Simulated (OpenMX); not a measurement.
Runs of OpenMX 3.8.5 on AlAs. It takes space group Fm-3m (No. 225, cubic). Conventional cell: a = 5.297 Å, b = 5.297 Å, c = 5.297 Å, α = 90.00°, β = 90.00°, γ = 90.00°. Around As (site symmetry m-3m) lie 6 Al at 2.65 Å. Around Al (site symmetry m-3m) lie 6 As at 2.65 Å. Measurements of this composition are mostly on another form, of space group No. 216.

```csv
level,k mesh,gap on the mesh (eV),pressure (GPa)
PBE,7 × 7 × 7,none,(a)
PBE+D3(BJ),7 × 7 × 7,none,-2.6
PBE+D3,7 × 7 × 7,none,-1.1
PBE,9 × 9 × 9,none,0.5
PBE+D4,7 × 7 × 7,none,-2.6
```

Alike in all rows: task single point; potentials or basis OpenMX 2013 PBE set, As7.0-s3p2d2, Al7.0-s2p2d1, grid cutoff 500 Ry; no spin polarisation; cell as given; smearing fermi-dirac 0.05 eV.

Question: Estimate the missing entries.

Answer: (a) 0.7.

Caveats: the basis of atomic orbitals isn't converged, which shifts pressures, moduli and gaps; pairwise dispersion overbinds metals, which lowers pressure and volume (some runs).

A k mesh can miss the band edges, and the runs leave out spin-orbit coupling on As.

A gap of «none» marks a metal or a gap under the smearing width.

Wall-clock times with 2 atoms in the input: PBE+D3 single point, 1.9 min; PBE+D3(BJ) single point, 1.9 min; PBE+D4 single point, 1.9 min; PBE single point (2 runs), 1.9 min each. They ran on one thread of Arm Neoverse N1 or Intel Xeon 6975P-C (Granite Rapids). Each time covers all that its run computed. The hosts were shared, so the times are rough.
